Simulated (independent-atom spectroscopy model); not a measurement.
Simulated characterisation of Co₂N

Density 7.671 g/cm³ (from a cell in the Crystallography Open Database); formula mass 132 g/mol; mass fractions Co 89.4 %, N 10.6 %.

**Electron mean free paths.** Computed with TPP-2M (inelastic) and free-atom Dirac partial waves (elastic, transport); the effective attenuation length for overlayers is L = λ(1 − 0.738 ω) with albedo ω = λ/(λ + λ_tr). The TPP-2M gap parameter is set to 0, which shortens the paths if the solid is an insulator. Both formulas are extrapolated above 2 keV.

TPP-2M valence count per formula unit: 23; free-electron plasmon energy 33.3 eV.

```tsv
energy (eV)	inelastic λ (nm)	elastic (nm)	transport (nm)	albedo	attenuation length (nm)
100	0.451	0.253	0.490	0.479	0.291
200	0.585	0.309	0.718	0.449	0.391
687	1.27	0.592	2.63	0.325	0.963
700	1.28	0.598	2.69	0.323	0.978
1000	1.67	0.736	4.30	0.280	1.32
1400	2.15	0.900	6.87	0.239	1.77
1910	2.74	1.09	10.7	0.204	2.33
10000	10.7	3.43	143	0.070	10.1
```

**X-ray optical constants.** Calculated from Henke scattering factors for independent atoms, n = 1 − δ + iβ; rough below about 100 eV and near edges. The attenuation length counts photoabsorption alone, and no critical angle is given where β exceeds 0.3 δ.

```
hν (eV)          δ          β  attenuation length (μm)  critical angle (°)
  183.3  2.489e-02  1.188e-02                   0.0453                   –
    214  1.925e-02  7.942e-03                   0.0580                   –
    428  5.022e-03  1.586e-03                    0.145                   –
    625  2.323e-03  4.766e-04                    0.331                3.91
  676.8  1.845e-03  3.665e-04                    0.398                3.48
   1740  4.859e-04  1.012e-04                    0.560                1.79
 5414.7  4.857e-05  1.499e-06                     12.2               0.565
12398.4  9.654e-06  5.581e-07                     14.3               0.252
  16400  5.542e-06  1.944e-07                     31.0               0.191
22162.9  3.030e-06  6.102e-08                     73.0               0.141
```

The total electron density is 2.14 per Å³.

**Photoelectron survey.** Peak areas are calculated for a homogeneous solid (computed cross sections, dipole angular factors, TPP-2M paths, tabulated binding energies of the elements, no chemical shifts). The TPP-2M gap parameter is set to 0, which shortens the paths if the solid is an insulator. At this photon energy non-dipole terms are ignored and TPP-2M is extrapolated. Listed are full shells bound by more than 14 eV, with kinetic energy above 150 eV and area above 1 % of the strongest (a doublet is listed only if both partners pass the cuts on binding and kinetic energy, and then whole if its stronger partner passes 1 %); Auger lines and the 2s levels of N, O and F are left out, and shallow levels are bands in real solids.

Conditions: photon energy 5414.7 eV, 54.7° between source and analyser.

| binding energy (eV) | assignment | relative intensity |
| --- | --- | --- |
| 58.9 | Co 3p3/2 | 10.1 |
| 59.9 | Co 3p1/2 | 5.4 |
| 101.0 | Co 3s | 16.7 |
| 401.6 | N 1s | 5.8 |
| 778.1 | Co 2p3/2 | 72.0 |
| 793.2 | Co 2p1/2 | 38.4 |
| 925.1 | Co 2s | 100.0 |

**X-ray fluorescence.** Simulated primary fluorescence of a thick homogeneous sample (Sherman equation, xraylib cascade cross sections); no secondary enhancement or detector response. Only a fixed set of main lines is modelled (Kα, Kβ; from Sc Lℓ, Lη, Lα, Lβ1-4,6,15, Lγ1-3; from Gd Mα and Mβ, which are rough), and Siegbahn partners within 80 eV are merged at their weighted mean. Lines under 1 keV or 0.3 % are left out.

Conditions: 15 keV photons, incidence 60°, take-off 40° from the surface.

```
energy (keV)  assignment  relative intensity  depth (μm)
       6.925    Co Kα1,2               100.0         8.5
       7.649    Co Kβ1,3                15.7         9.8
```

The depth is the 1/e sampling depth of each line in this geometry.
